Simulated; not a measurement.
**HgS: the effect of functional**

The system is HgS.

```xyz
6
Lattice="4.1450 0.0000 0.0000 -2.0725 3.5897 0.0000 0.0000 0.0000 9.4960" Properties=species:S:1:pos:R:3 pbc="T T T"
Hg    0.5807    1.0058    0.0000
Hg   -1.4918    2.5838    3.1653
Hg    2.9836    0.0000    6.3307
S     1.0593    1.8347    4.7480
S    -1.0132    1.7550    7.9133
S     2.0265    0.0000    1.5827
```

Measurements of this composition are mostly on another form, of space group No. 152.

Alike in all runs:

* Program: an electronic-structure code
* Task: band structure
* Potentials or basis: built-in PAW
* Cutoff: 420 eV (not typed: the program's choice for these potentials)
* k mesh: 8 × 8 × 3
* Occupations: fermi-dirac, width 0.05 eV
* Spin: no spin polarisation

| functional | gap on the mesh (eV) | pressure (GPa) | largest force (eV/Å) |
| --- | --- | --- | --- |
| LDA | 1.29 | -1.8 | 0.05 |
| PBE | ? | ? | ? |
| PBEsol | 1.35 | 0.5 | 0.17 |

**Question.** What does the run with functional PBE give?

**Answer.** gap on the mesh 1.42 eV; pressure 4.2 GPa; largest force 0.34 eV/Å.

Caveats: spin-orbit coupling is left out, which moves the levels of the heavy elements; the PAW data sets come from PBE, with cores solved anew for the run's functional, which leaves a small shift of forces and pressure (some runs).

Wall time of the runs with 6 atoms in the input: PBEsol band structure, 43 s on 2 threads of Intel Xeon at 2.5 GHz (Skylake/Cascade Lake); PBE band structure, 60 s on one thread of Intel Xeon at 2.3 GHz; LDA band structure, 78 s on one thread of Intel Xeon at 2.3 GHz. This isn't a like-for-like benchmark. The hosts were shared, and the program was a development build.
